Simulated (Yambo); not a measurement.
# AlP (F-43m) in Yambo: notebook

One crystal, AlP, is run at these levels: PBEsol; tasks: optical spectrum, optical spectrum by the Bethe-Salpeter equation.

Program: Yambo 5.3.0. These are calculated values, not measurements. Logs are shortened: lines on timing, memory, paths and dates and some standing lists are left out, and cuts for length are marked.

**The experiment to reproduce.**

From a printed reference work, data compilation, for a bulk crystal of AlP at 4.2 K: band gap 2.505 eV (indirect).

How close the calculation comes is told below.

## (1) The structure

The structure is cubic, space group F-43m (No. 216). Conventional cell: a = 5.451 Å, b = 5.451 Å, c = 5.451 Å, α = 90.00°, β = 90.00°, γ = 90.00°. P (site symmetry -43m) is surrounded by 4 Al at 2.36 Å. Al (site symmetry -43m) is surrounded by 4 P at 2.36 Å.

## (2) Optical spectrum, PBEsol

optics3.in reads:

```
optics
chi
tddft
Chimod= "LRC"
% BndsRnXd
 1 | 29 |
%
NGsBlkXd= 3 Ry
% LongDrXd
 1 | 0 | 0 |
%
% QpntsRXd
 1 | 1 |
%
% EnRngeXd
 0 | 20 | eV
%
% DmRngeXd
 0.1 | 0.1 | eV
%
ETStpsXd= 200
LRC_alpha= -0.2
```

scf.in reads:

```
&CONTROL
  calculation = 'scf'
  prefix = 'pwscf'
  outdir = './tmp'
  pseudo_dir = './pseudo'
/
&SYSTEM
  ibrav = 0
  nat = 2
  ntyp = 2
  ecutwfc = 44
  nbnd = 9
  occupations = 'smearing'
  smearing = 'fd'
  degauss = 0.00367493
  force_symmorphic = .true.
/
&ELECTRONS
  conv_thr = 4d-10
  electron_maxstep = 120
  mixing_beta = 0.5
/
ATOMIC_SPECIES
P     30.9738 P.upf
Al    26.9815 Al.upf
CELL_PARAMETERS angstrom
   0.0000000000    2.7255000000    2.7255000000
   2.7255000000    0.0000000000    2.7255000000
   2.7255000000    2.7255000000    0.0000000000
ATOMIC_POSITIONS crystal
P      0.7500000000    0.7500000000    0.7500000000
Al     0.0000000000    0.0000000000    0.0000000000
K_POINTS automatic
12 12 12 0 0 0
```

nscf.in reads:

```
&CONTROL
  calculation = 'nscf'
  prefix = 'pwscf'
  outdir = './tmp'
  pseudo_dir = './pseudo'
/
&SYSTEM
  ibrav = 0
  nat = 2
  ntyp = 2
  ecutwfc = 44
  nbnd = 34
  occupations = 'fixed'
  force_symmorphic = .true.
/
&ELECTRONS
  conv_thr = 1d-08
  diago_full_acc = .true.
  diago_thr_init = 1d-06
/
ATOMIC_SPECIES
P     30.9738 P.upf
Al    26.9815 Al.upf
CELL_PARAMETERS angstrom
   0.0000000000    2.7255000000    2.7255000000
   2.7255000000    0.0000000000    2.7255000000
   2.7255000000    2.7255000000    0.0000000000
ATOMIC_POSITIONS crystal
P      0.7500000000    0.7500000000    0.7500000000
Al     0.0000000000    0.0000000000    0.0000000000
K_POINTS automatic
12 12 12 0 0 0
```

Potentials or basis: PseudoDojo 0.4.1 SR PBEsol standard.

Command:

```console
$ OMP_NUM_THREADS=1 pw.x -in scf.in > scf.out
$ OMP_NUM_THREADS=1 pw.x -in nscf.in > nscf.out
$ cd tmp/pwscf.save; p2y; mv SAVE ../..; cd ../..
$ OMP_NUM_THREADS=1 yambo
$ OMP_NUM_THREADS=1 yambo -F optics3.in -J optics3 -C optics3_out
```

Yambo's report:

```text
[... sections 02.01 to 02.04 as in the set-up run ...]

  [02.05] Energies & Occupations
  ==============================

  [X] === General ===
  [X] Electronic Temperature                        :  0.000000  0.000000 [eV K]
  [X] Bosonic    Temperature                        :  0.000000  0.000000 [eV K]
  [X] Finite Temperature mode                       : no
  [X] El. density                                   :  0.19757E+24 [cm-3]
  [X] Fermi Level                                   :  5.023906 [eV]

  [X] === Gaps and Widths ===
  [X] Conduction Band Min                           :  1.426263 [eV]
  [X] Valence Band Max                              :  0.000000 [eV]
  [X] Filled Bands                                  :   4
  [X] Empty Bands                                   :    5   34
  [X] Direct Gap                                    :  3.214909 [eV]
  [X] Direct Gap localized at k                     :  1
  [X] Indirect Gap                                  :  1.426263 [eV]
  [X] Indirect Gap between kpts                     :    1   43
  [X] Last valence band width                       :  2.882370 [eV]
  [X] 1st conduction band width                     :  2.867994 [eV]

 [03] Transferred momenta grid and indexing
 ==========================================

 IBZ Q-points                                      :   72
 BZ  Q-points                                      :  1728

 K/Q-points units:
 rlu = crystal or reduced units; cc = cartesian coordinates; iku = interal k-units

 Q [ 1]         [rlu]:  0.000000  0.000000  0.000000
 Q [ 2]         [rlu]:  0.74145E-19  0.74145E-19  0.83333E-01
 Q [ 3]         [rlu]: -0.23536E-17 -0.23536E-17  0.16667
 Q [ 4]         [rlu]: -0.29636E-17 -0.29636E-17  0.25000
 Q [ 5]         [rlu]: -0.47072E-17 -0.47072E-17  0.33333
 Q [ 6]         [rlu]: -0.36943E-16 -0.91874E-17  0.41667
 Q [ 7]         [rlu]:  0.59272E-17  0.59272E-17 -0.50000
 Q [ 8]         [rlu]: -0.49529E-17  0.83333E-01  0.83333E-01
 Q [ 9]         [rlu]: -0.11302E-16  0.83333E-01  0.16667
 Q [10]         [rlu]:  0.14829E-18  0.83333E-01  0.25000
 Q [11]         [rlu]: -0.29636E-17  0.83333E-01  0.33333
 Q [12]         [rlu]:  0.38060E-16  0.83333E-01  0.41667
 Q [13]         [rlu]:  0.16301E-16  0.83333E-01  0.50000
 Q [14]         [rlu]: -0.18132E-17  0.83333E-01 -0.41667
 Q [15]         [rlu]: -0.82016E-18  0.83333E-01 -0.33333
 Q [16]         [rlu]:  0.27459E-16  0.83333E-01 -0.25000
 Q [17]         [rlu]:  0.29636E-17  0.83333E-01 -0.16667
 Q [18]         [rlu]:  0.23536E-17  0.83333E-01 -0.83333E-01
 Q [19]         [rlu]: -0.99059E-17  0.16667      0.16667
 Q [20]         [rlu]:  0.74145E-19  0.16667      0.25000
 Q [21]         [rlu]: -0.13729E-16  0.16667      0.33333
 Q [22]         [rlu]: -0.29636E-17  0.16667      0.41667
 Q [23]         [rlu]: -0.97110E-17  0.16667      0.50000
 Q [24]         [rlu]: -0.25089E-16  0.16667     -0.41667
 Q [25]         [rlu]:  0.59272E-17  0.16667     -0.33333
 Q [26]         [rlu]:  0.91874E-17  0.16667     -0.25000
 Q [27]         [rlu]:  0.27459E-16  0.16667     -0.16667
 Q [28]         [rlu]:  0.22051E-17  0.25000      0.25000
 Q [29]         [rlu]:  0.50779E-17  0.25000      0.33333
 Q [30]         [rlu]: -0.32611E-16  0.25000      0.41667
 Q [31]         [rlu]:  0.22525E-16  0.25000      0.50000
 Q [32]         [rlu]: -0.59316E-18  0.25000     -0.41667
 Q [33]         [rlu]:  0.65919E-16  0.25000     -0.33333
 Q [34]         [rlu]:  0.59272E-17  0.25000     -0.25000
 Q [35]         [rlu]: -0.19812E-16  0.33333      0.33333
 Q [36]         [rlu]:  0.25760E-17  0.33333      0.41667
 Q [37]         [rlu]: -0.21189E-17  0.33333      0.50000
 Q [38]         [rlu]:  0.78036E-16  0.33333      0.58333
 Q [39]         [rlu]: -0.59316E-18  0.33333     -0.33333
 Q [40]         [rlu]:  0.36751E-17  0.41667      0.41667
 Q [41]         [rlu]: -0.12971E-15  0.41667      0.50000
 Q [42]         [rlu]:  0.53868E-17  0.41667      0.58333
 Q [43]         [rlu]: -0.44101E-17 -0.50000     -0.50000
 Q [44]         [rlu]:  0.083333  0.166667  0.250000
 Q [45]         [rlu]:  0.083333  0.166667  0.333333
 Q [46]         [rlu]:  0.083333  0.166667  0.416667
 Q [47]         [rlu]:  0.083333  0.166667  0.500000
 Q [48]         [rlu]:  0.083333  0.166667 -0.416667
 Q [49]         [rlu]:  0.083333  0.250000  0.333333
 Q [50]         [rlu]:  0.083333  0.250000  0.416667

 Remaining 22 points informations can be written running with -fatlog

 [WARNING] [Xd] User bands 1-29 break level degeneracy

 [04] Dipoles
 ============

  [04.01] Setup: observables and procedures
  =========================================

  [WF-Oscillators/G space/Transverse up loader] Normalization (few states)  min/max  :  0.67347E-17   1.0000

  [WR./optics3//ndb.dipoles]------------------------------------------------------
   Brillouin Zone Q/K grids (IBZ/BZ)                :    72  1728    72  1728
   RL vectors                                       :  1893 [WF]
   Fragmentation                                    : yes
   Electronic Temperature                           :  0.000000 [K]
   Bosonic    Temperature                           :  0.000000 [K]
   DIP band range                                   :   1  29
   DIP band range limits                            :   4   5
   DIP e/h energy range                             : -1.000000 -1.000000 [eV]
   RL vectors in the sum                            :  1893
   [r,Vnl] included                                 : yes
   Bands ordered                                    : yes
   Direct v evaluation                              : no
   Approach used                                    : G-space v
   Dipoles computed                                 : R V P [G-space]
   Wavefunctions                                    : Perdew, Burke & Ernzerhof SOL(X)+Perdew, Burke & Ernzerhof SOL(C)

  [WARNING] [r,Vnl^pseudo] included in position and velocity dipoles.

  [WARNING] In case H contains other non local terms, these are neglected

 [05] Optics
 ===========

 [X-CG] R(p) Tot o/o(of R):    6280  172800     100
```

Wall time 39 s (1 thread of Arm Neoverse V2, shared host); peak memory 0.44 GiB.

Results:

```yaml
Band_gap_on_the_k_mesh_mean-field_level: 1.43 eV, indirect (least direct gap 3.21 eV)
Absorption_peak: 4.02 eV
Electronic_dielectric_constant_along_the_field: 8.69
Electronic_dielectric_constant_along_the_field_independent_particles: 9.03
```

Dielectric function (along the field direction of the input):
```
energy (eV)  real part  imaginary part
       0.30       8.72            0.17
       1.31       9.37            0.22
       2.31      11.46            0.43
       3.32      20.21            3.22
       4.42       0.14           25.41
       5.43      -2.77           12.96
       6.43      -4.46            5.29
       7.54      -2.65            4.07
       8.54      -1.80            2.20
       9.55      -1.55            2.05
      10.65      -1.44            1.34
      11.66      -1.19            0.80
      12.66      -0.67            0.69
      13.77      -0.50            0.42
      14.77      -0.10            0.29
      15.78      -0.04            0.34
      16.88       0.09            0.27
      17.89       0.19            0.21
      18.89       0.20            0.19
      20.00       0.35            0.15
```

Caveat: the long-range kernel's strength is typed, not fitted to the crystal's screening; independent-particle spectra lack excitons.

## (3) Optical spectrum by the Bethe-Salpeter equation, PBEsol

bse4.in reads:

```
optics
bse
bss
rim_cut
RandQpts= 1000000
RandGvec= 50 RL
BSKmod= "HARTREE"
BSEmod= "retarded"
BSSmod= "h"
% BSEQptR
 1 | 1 |
%
% BSEBands
 2 | 7 |
%
BSENGexx= 20 Ry
% BEnRange
 0 | 20 | eV
%
% BDmRange
 0.1 | 0.1 | eV
%
BEnSteps= 200
% BLongDir
 1 | 0 | 0 |
%
BSEprop= "abs"
BSHayTrs= -0.02
```

scf.in is that of step 2.

nscf.in is that of step 2.

Potentials or basis: PseudoDojo 0.4.1 SR PBEsol standard.

Command:

```console
$ OMP_NUM_THREADS=1 pw.x -in scf.in > scf.out
$ OMP_NUM_THREADS=1 pw.x -in nscf.in > nscf.out
$ cd tmp/pwscf.save; p2y; mv SAVE ../..; cd ../..
$ OMP_NUM_THREADS=1 yambo
$ OMP_NUM_THREADS=1 yambo -F bse4.in -J bse4 -C bse4_out
```

Yambo's report:

```text
[... sections 02.01 to 02.04 as in the set-up run ...]

  [02.05] Energies & Occupations
  ==============================

  [X] === General ===
  [X] Electronic Temperature                        :  0.000000  0.000000 [eV K]
  [X] Bosonic    Temperature                        :  0.000000  0.000000 [eV K]
  [X] Finite Temperature mode                       : no
  [X] El. density                                   :  0.19757E+24 [cm-3]
  [X] Fermi Level                                   :  5.023906 [eV]

  [X] === Gaps and Widths ===
  [X] Conduction Band Min                           :  1.426263 [eV]
  [X] Valence Band Max                              :  0.000000 [eV]
  [X] Filled Bands                                  :   4
  [X] Empty Bands                                   :    5   34
  [X] Direct Gap                                    :  3.214909 [eV]
  [X] Direct Gap localized at k                     :  1
  [X] Indirect Gap                                  :  1.426263 [eV]
  [X] Indirect Gap between kpts                     :    1   43
  [X] Last valence band width                       :  2.882370 [eV]
  [X] 1st conduction band width                     :  2.867994 [eV]

 [03] Transferred momenta grid and indexing
 ==========================================

 IBZ Q-points                                      :   72
 BZ  Q-points                                      :  1728

 K/Q-points units:
 rlu = crystal or reduced units; cc = cartesian coordinates; iku = interal k-units

 Q [ 1]         [rlu]:  0.000000  0.000000  0.000000
 Q [ 2]         [rlu]:  0.74145E-19  0.74145E-19  0.83333E-01
 Q [ 3]         [rlu]: -0.23536E-17 -0.23536E-17  0.16667
 Q [ 4]         [rlu]: -0.29636E-17 -0.29636E-17  0.25000
 Q [ 5]         [rlu]: -0.47072E-17 -0.47072E-17  0.33333
 Q [ 6]         [rlu]: -0.36943E-16 -0.91874E-17  0.41667
 Q [ 7]         [rlu]:  0.59272E-17  0.59272E-17 -0.50000
 Q [ 8]         [rlu]: -0.49529E-17  0.83333E-01  0.83333E-01
 Q [ 9]         [rlu]: -0.11302E-16  0.83333E-01  0.16667
 Q [10]         [rlu]:  0.14829E-18  0.83333E-01  0.25000
 Q [11]         [rlu]: -0.29636E-17  0.83333E-01  0.33333
 Q [12]         [rlu]:  0.38060E-16  0.83333E-01  0.41667
 Q [13]         [rlu]:  0.16301E-16  0.83333E-01  0.50000
 Q [14]         [rlu]: -0.18132E-17  0.83333E-01 -0.41667
 Q [15]         [rlu]: -0.82016E-18  0.83333E-01 -0.33333
[... 33 lines left out ...]
 Q [49]         [rlu]:  0.083333  0.250000  0.333333
 Q [50]         [rlu]:  0.083333  0.250000  0.416667

[... 83 lines left out ...]

  [WR./bse4//ndb.dipoles]---------------------------------------------------------
   Brillouin Zone Q/K grids (IBZ/BZ)                :    72  1728    72  1728
   RL vectors                                       :  1893 [WF]
   Fragmentation                                    : yes
   Electronic Temperature                           :  0.000000 [K]
   Bosonic    Temperature                           :  0.000000 [K]
   DIP band range                                   :   2   7
   DIP band range limits                            :   4   5
   DIP e/h energy range                             : -1.000000 -1.000000 [eV]
   RL vectors in the sum                            :  1893
   [r,Vnl] included                                 : yes
   Bands ordered                                    : yes
[... 7 lines left out ...]
  [WARNING] In case H contains other non local terms, these are neglected

 [06] Bethe Salpeter Equation driver
 ===================================

  [06.01] Bethe Salpeter Equation @q1
  ===================================

   [06.01.01] Transition pre-analysis @q1
   ======================================

   [06.01.02] Transition Groups build-up @q1
   =========================================

   [BSK] Transition groups (total):   72
   [BSK] Size (resonant):  15552
   [BSK]         (total):  15552
   [BSK] N. of matrices :  1

   [06.01.03] Loading Dipoles @q1
   ==============================

   [06.01.04] Independent Particles properties @q1
   ===============================================

   [06.01.05] BSE Kernel @q1 (Resonant EXCHANGE)
   =============================================

   [BSE] Exchange components :   459

   [06.01.06] Main kernel loop
   ===========================

   [WR./bse4//ndb.BS_Q1_CPU_0]-----------------------------------------------------
    Brillouin Zone Q/K grids (IBZ/BZ)                :    72  1728    72  1728
    RL vectors                                       :  1893 [WF]
    Coulomb cutoff potential                         : none
    Parallel CPUs
    Parallel Roles
    Fragmentation                                    : no
    BS kernel          wavefunctions                 : Perdew, Burke & Ernzerhof SOL(X)+Perdew, Burke & Ernzerhof SOL(C)
    Static diel. fun.  energies                      : Perdew, Burke & Ernzerhof SOL(X)+Perdew, Burke & Ernzerhof SOL(C)
    wavefunctions                                    : Perdew, Burke & Ernzerhof SOL(X)+Perdew, Burke & Ernzerhof SOL(C)
    [K] Identifier                                   :   3689
    [K] Dimension                                    :  15552
    [K] Bands                                        :   2   7
    [K] Exchange                                     : yes [res]
    [K] Correlation                                  : no [res]
    [K] Kernel`s coupling                            : no
    [K] Exchange                                     : no [cpl]
    [K] Correlation                                  : no [cpl]
    [K] W interaction is bare                        : no
    [K] ALDA kernel in R-space                       : no
    [K] RL vectors                                   :   459 [exchange]
    [K] E/h energy range                             : -1.000000 -1.000000 [eV]
    [K] Coupling range                               :  100.0000  100.0000 [o/o]
    [K] Kernel long-range exchange                   : BAR

  [06.02] BSE solver(s) @q1
  =========================

  [06.03] Haydock Solver in the optics basis @q1 using the hermitian scheme
  =========================================================================

  Accuracy (requested)      : -0.020000 [o/o]
  Accuracy (reached)        :  0.018004 [o/o]
  Iterations                :  117
```

It took 6.1 min on 1 thread of Arm Neoverse V2, shared host; peak memory 2.3 GiB.

What came out:

```
Band gap on the k mesh, mean-field level : 1.43 eV, indirect (least direct gap 3.21 eV)
Absorption peak                          : 4.52 eV
```

Dielectric function (along the field direction of the input):
| energy (eV) | real part | imaginary part |
| --- | --- | --- |
| 0.30 | 8.02 | 0.02 |
| 1.31 | 8.54 | 0.09 |
| 2.31 | 10.12 | 0.26 |
| 3.32 | 15.90 | 1.82 |
| 4.42 | 10.30 | 21.72 |
| 5.43 | 1.03 | 13.75 |
| 6.43 | -4.15 | 7.63 |
| 7.54 | -2.53 | 5.14 |
| 8.54 | -2.62 | 2.75 |
| 9.55 | -2.82 | 2.46 |
| 10.65 | -2.23 | 1.18 |
| 11.66 | -1.77 | 0.36 |
| 12.66 | -1.13 | 0.14 |
| 13.77 | -0.62 | 0.04 |
| 14.77 | -0.30 | 0.03 |
| 15.78 | -0.10 | 0.02 |
| 16.88 | 0.08 | 0.01 |
| 17.89 | 0.20 | 0.01 |
| 18.89 | 0.30 | 0.01 |
| 20.00 | 0.38 | 0.01 |

Caveat: the mesh is thin for optics, so peaks and dielectric constants aren't converged.

(Continued in part 2 of 2.)
